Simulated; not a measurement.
Input and command of a calculation (plane waves; scalar-relativistic PAW potentials unless the input names others):

```yaml
crystal:
  lattice:
    - [0.0, 2.94975, 2.8405]
    - [2.94975, 0.0, 2.8405]
    - [2.94975, 2.94975, 0.0]
  atoms:
    - { symbol: Ca, position: [0.0, 0.0, 0.0] }
    - { symbol: F, position: [0.25, 0.25, 0.25] }
    - { symbol: F, position: [0.75, 0.75, 0.75] }
basis:
  ecutwfc: "120 eV"
kpoints:
  mp_grid: { grid: [8, 8, 8] }
hamiltonian:
  xc: lda
scf:
  occupations: { method: gaussian, width: 0.05 }
  max_iter: 75
output:
  forces: true
  eigenvalues: true
  stress: true
```

```bash
dft run input.yaml --threads 1 --pin off --max-ram 1228MiB --backend cpu --events-out ev --progress --plain --runs-dir out
```

Abridged log:
```
Basis set: ecut = 120 eV, 161 PW (Γ)
Bands: 16, of which v1, the nominal top of the filled ones, is band 12 counted from 1 (11 counted from 0)
Symmetry: 16 space group operations
k-points: 59 of 512
SCF iter   1: F=—  HF=-3270.294562 eV  |F-HF|=—  |Δ(HF+E_count)|=         —  Δρ=6.42e-1  dr2=1.12e2  ethr=1.77e-3  ⟨swp⟩=6.1  Hψ=5269  notcnv=0
SCF iter   2: F=—  HF=-3225.720204 eV  |F-HF|=—  |Δ(HF+E_count)|=    4.46e1  Δρ=2.73e-1  dr2=1.49e1  ethr=1.77e-3  ⟨swp⟩=3.6  Hψ=3271  notcnv=0  defer=1
SCF iter   3: F=—  HF=-3217.391012 eV  |F-HF|=—  |Δ(HF+E_count)|=    8.33e0  Δρ=4.17e-2  dr2=4.91e-1  ethr=1.77e-3  ⟨swp⟩=2.9  Hψ=2601  notcnv=0
SCF iter   4: F=—  HF=-3217.190324 eV  |F-HF|=—  |Δ(HF+E_count)|=   2.01e-1  Δρ=6.34e-3  dr2=1.46e-2  ethr=1.77e-3  ⟨swp⟩=2.1  Hψ=1636  notcnv=0
SCF iter   5: F=—  HF=-3217.203697 eV  |F-HF|=—  |Δ(HF+E_count)|=   1.34e-2  Δρ=1.62e-3  dr2=1.40e-3  ethr=6.10e-5  ⟨swp⟩=2.3  Hψ=1593  notcnv=0
SCF iter   6: F=—  HF=-3217.203217 eV  |F-HF|=—  |Δ(HF+E_count)|=   4.79e-4  Δρ=5.49e-4  dr2=2.03e-4  ethr=5.85e-6  ⟨swp⟩=2.2  Hψ=1224  notcnv=0
SCF iter   7: F=—  HF=-3217.203136 eV  |F-HF|=—  |Δ(HF+E_count)|=   8.14e-5  Δρ=5.01e-5  dr2=1.76e-6  ethr=8.47e-7  ⟨swp⟩=2.0  Hψ=1289  notcnv=0
SCF iter   8: F=—  HF=-3217.203134 eV  |F-HF|=—  |Δ(HF+E_count)|=   1.52e-6  Δρ=6.19e-6  dr2=2.57e-8  ethr=4.17e-10  ⟨swp⟩=5.8  Hψ=4446  notcnv=0
SCF iter   9: F=-3217.203134 eV  HF=-3217.203134 eV  |F-HF|=4.55e-11  |Δ(HF+E_count)|=   9.44e-9  Δρ=2.98e-7  dr2=5.93e-11  ethr=1.07e-10  ⟨swp⟩=1.5  Hψ=2544  notcnv=0
SCF 1 converged in 9 iterations: F = -3217.203134 eV  dr2 = 5.93e-11
SCF converged after 9 iterations
Free energy (F): -3217.203134 eV
Harris-Foulkes:  -3217.203134 eV  (|F-HF|=4.55e-11)
Internal energy: -3217.203134 eV  (E = F + TS)
E sigma→0 (E₀):  -3217.203134 eV
Fermi energy:    4.313797 eV
--- Forces (eV/Å), atoms counted from 1 ---
  atom   1  Ca     0.00000000     0.00000000     0.00000000
  atom   2  F      0.00000000     0.00000000     0.00000000
  atom   3  F      0.00000000     0.00000000     0.00000000
--- Stress (GPa, compression-positive) ---
      -26.250076       0.000000       0.000000
        0.000000     -26.250076       0.000000
        0.000000       0.000000     -16.864084
  P = ⅓ Tr σ = -23.1214 GPa (-231.214 kbar)
```

What is wrong with this input?

The fault is a cutoff far too low (basis.ecutwfc: 420 → "120 eV", the first being the value of the sound run). Setting it back cures it. The log, from which this was withheld above, says: «Warning: basis.ecutwfc = 120 eV is below the records' recommended 420 eV, and the density's cutoff is lower with it unless basis.ecutrho_ratio is high enough to keep the records' density cutoff: compare with a run at a higher cutoff» The run converged all the same, with an energy at zero smearing 49.6 eV/atom above the reference's, pressure -23.12 GPa, largest force 0.000 eV/Å, gap on the mesh 4.85 eV, so convergence alone doesn't show that an input is right. A reference run from the same start on usual settings converged with pressure -14.79 GPa, largest force 0.000 eV/Å, gap on the mesh 5.74 eV.

Timing: 3 timed runs behind this (inputs of 3 atoms) took 0.5 to 1 s of wall time each, on one thread (processor not recorded). The program was a development build.
